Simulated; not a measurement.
Set up this calculation, as the native input.

- Task: single point
- Functional: PBE
- Potentials or basis: built-in PAW
- Cutoff: 420 eV (not typed: the program's choice for these potentials)
- k mesh: 9 × 9 × 9
- Occupations: fermi-dirac, width 0.05 eV
- Spin: no spin polarisation

BW:

```
W B
1.0
     1.58091   -4.24112    0.00000
     1.58091    4.24112    0.00000
     0.00000    0.00000    3.09513
W B
2 2
Direct
  0.14461 0.85539 0.25000
  0.85539 0.14461 0.75000
  0.43898 0.56102 0.25000
  0.56102 0.43898 0.75000
```

The cell comes from a database or a generator and needn't be the stable form of this composition.

The input as run:

input.yaml

```yaml
crystal:
  lattice:
    - [1.58090606, -4.24111568, 0.0]
    - [1.58090606, 4.24111568, 0.0]
    - [0.0, 0.0, 3.0951265]
  atoms:
    - { symbol: W, position: [0.14461477, 0.85538523, 0.25] }
    - { symbol: W, position: [0.85538523, 0.14461477, 0.75] }
    - { symbol: B, position: [0.43897816, 0.56102184, 0.25] }
    - { symbol: B, position: [0.56102184, 0.43897816, 0.75] }
hamiltonian:
  xc: pbe
  pseudopotentials: { kind: paw }
kpoints:
  mp_grid: { grid: [9, 9, 9] }
scf:
  occupations: { method: fermi_dirac, width: 0.05 }
output:
  forces: true
  stress: true
  eigenvalues: true
  write_density: true
  write_potential: true
  elf: true
  volumetric_format: npy
```

Potentials or basis: built-in PAW.

Command:

```sh
$ dft run input.yaml --threads 2 --pin off --max-ram 5120MiB --backend cpu --events-out ev --progress --plain --runs-dir out
```

It gave:

```yaml
Pressure: 3.9 GPa
Largest_force: 0.025 eV/Å
Band_gap_on_the_k_mesh: none (metal or under the smearing width)
```

Wall time 4 s on 2 threads of Arm Neoverse V1, with other jobs on the host, peak memory 0.38 GiB.
